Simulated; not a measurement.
The system is ZrPbO3.

```
Pb Zr O
1.0
     4.20893    0.00000    0.00000
     0.00000    4.20893    0.00000
     0.00000    0.00000    4.20893
Pb Zr O
1 1 3
Direct
  0.50000 0.50000 0.50000
  0.00000 0.00000 0.00000
  0.00000 0.50000 0.00000
  0.00000 0.00000 0.50000
  0.50000 0.00000 0.00000
```

The cell is a database's computed one.

Base run:

* Program: an electronic-structure code
* Functional: r2SCAN
* Potentials or basis: built-in PAW
* Cutoff: 500 eV (not typed: the program's choice for these potentials)
* k mesh: 6 × 6 × 6
* Occupations: fermi-dirac, width 0.05 eV
* Spin: no spin polarisation

Its results: band gap on the k mesh 2.73 eV, indirect (least direct gap 2.86 eV); pressure -5.6 GPa.

The run is repeated on the same cell with these changes: functional from r2SCAN to PBEsol; cutoff from 500 eV (not typed: the program's choice for these potentials) to 420 eV (not typed: the program's choice for these potentials). What comes out?

Band gap on the k mesh 2.19 eV, indirect (least direct gap 2.34 eV); pressure -7.4 GPa.

r2SCAN gives the wider gap, since meta-GGAs in the generalised Kohn-Sham scheme recover part of the derivative discontinuity.

Caveats: spin-orbit coupling is left out, which as a rule narrows the gap of such compounds by several tenths of an eV; the PAW data sets come from PBE, with cores solved anew for the run's functional, which leaves a small shift of forces and pressure.

Wall time of the runs with 5 atoms in the input: PBEsol band structure, 12 s; r2SCAN band structure, 13 s. They ran on one thread of Intel Xeon at 2.3 GHz. Launch command: `dft run input.yaml --threads 1 --pin off --max-ram 3584MiB --backend cpu --events-out ev --progress --plain --runs-dir out`. Each time covers all that its run computed. The hosts were shared, so the times are rough. The program was a development build.
